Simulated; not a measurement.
# Ti on a Hf site in HfSiO4, calculated

All numbers are calculated (PBEsol, no spin polarisation, no spin-orbit coupling; PAW set soft_2, 420 eV, k-mesh 2×2×2), not measured.

The relaxed host crystal (Kohn–Sham gap 5.37 eV):

```
Hf Si O
1.0
    -3.29101    3.29101    2.98307
     3.29101   -3.29101    2.98307
     3.29101    3.29101   -2.98307
Hf Si O
2 2 8
Direct
  0.00000 0.00000 0.00000
  0.75000 0.25000 0.50000
  0.25000 0.75000 0.50000
  0.50000 0.50000 0.00000
  0.13333 0.31813 0.81521
  0.06813 0.75292 0.68479
  0.06813 0.38333 0.31521
  0.50292 0.31813 0.18479
  0.68187 0.49708 0.81521
  0.61667 0.93187 0.68479
  0.24708 0.93187 0.31521
  0.68187 0.86667 0.18479
```

Supercell of 36 atoms, rows of the matrix [[1,0,1],[0,1,1],[-2,-2,-1]] times the cell vectors; Ti on a Hf site at (0.000, 0.000, 0.000) in fractions of the cell above. Atoms are relaxed at the host's cell. The cell loses 1 of its 6 Hf, so this is a heavily doped crystal.

Distances from the Ti atom (Å), by shell of the perfect crystal:

```csv
shell,perfect crystal,"relaxed, charge 0"
4 O,2.11,2.09
4 O,2.25,2.19
2 Si,2.98,2.95
```

| charge | gap of the cell on the mesh (eV) | carriers |
| --- | --- | --- |
| 0 | 2.54 | none in the bands |

On this mesh the host's own supercell has a gap of 5.38 eV.

Formation energy of the neutral defect: 2.55 eV, taking atoms from and to the elements' standard states (no corrections for gases), so it belongs to those chemical potentials alone.

Caveats: semilocal functionals make gaps too small, which shifts levels too; small supercell, so energies and levels can be off by tenths of an eV; the atoms kept the symmetry of the start, so a distorted state could lie lower.

Replacing Hf with Ti narrows the gap from 5.38 to 2.54 eV without putting carriers in the bands. This fits an isovalent exchange of Hf(IV) for Ti(IV), with formally empty d shells on both. The narrowing probably comes from empty Ti 3d states below the Hf 5d conduction states, since the 3d shell is more tightly bound and titanium(IV) is easier to reduce. The gap alone does not prove this orbital assignment.

The oxygen neighbours move inward, the farther set more so (2.25 to 2.19 Å), as expected for the smaller Ti ion. The surrounding silicate framework limits the contraction, leaving these longer Ti–O contacts rather weak.

The positive formation energy largely reflects the stronger affinity of hafnium for oxygen, because the exchange turns oxidised Hf into metal and metallic Ti into an oxidised ion. It is therefore no direct measure of solubility against competing oxides or silicates. Nor is the reduced gap an optical absorption energy, as a charge-transfer excitation to Ti would also involve electron–hole attraction.

Cost: 4 of the runs behind this (inputs of 12 to 36 atoms) took 4.2 to 20 s of wall time each, on 8 threads of Arm Neoverse V2. Among them: PBEsol single point (36 atoms), 4.2 s; PBEsol relaxation (36 atoms), 20 s; PBEsol cell relaxation (12 atoms), 20 s. Launch command: `dft run input.yaml --threads 8 --pin off --max-ram 16384MiB --backend cpu --events-out ev --progress --plain --runs-dir out`. The times give a sense of scale, and aren't a controlled comparison. The machines were shared with other jobs. The program was a development build.
